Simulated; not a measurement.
Free-standing chains of the atoms of ZrN, named by their start (strip: triangular double chain, ladder: square double chain); atoms and period are relaxed, and energies count from relaxed bulk ZrN (Fm-3m, 11.79 Å³/atom, gap on the mesh 0.00 eV).

These are results of DFT PBEsol, scalar-relativistic, plane waves, PAW, not measurements.

Cutoff 420 eV; k points 1×1×18 on the computed 2-atom cell (Γ-centred); Gaussian smearing, width 0.05 eV; collinear spin from starting moments 1.5 0.5 μB.

Start (zigzag chain):

```
CELL_PARAMETERS angstrom
9.90000 0.00000 0.00000
0.00000 9.30000 0.00000
0.00000 0.00000 3.68731
ATOMIC_POSITIONS crystal
Zr 0.45344 0.50000 0.00000
N 0.54656 0.50000 0.50000
```

Q: What does the relaxation give?

A: The free energy falls by 265 meV/atom.

- excess energy (eV per host atom): 2.779
- period (Å): 3.319
- gap on the mesh (eV): 0
- highest filled level or Fermi level under vacuum (eV): 4.12
- size of the moment (μB per cell): 0.20

Relaxed structure:
```yaml
crystal:
  lattice:
    - [9.90000, 0.00000, 0.00000]
    - [0.00000, 9.30000, 0.00000]
    - [0.00000, 0.00000, 3.31892]
  atoms:
    - { symbol: Zr, position: [0.45131, 0.50000, 0.00000] }
    - { symbol: N, position: [0.54869, 0.50000, 0.50000] }
```

Each run keeps its start's symmetry and one magnetic start, so lower states can exist.

It took 68 s on 2 threads of Intel(R) Xeon(R) Platinum 8175M CPU @ 2.50GHz (Skylake/Cascade Lake) (shared host), peak memory 0.62 GiB.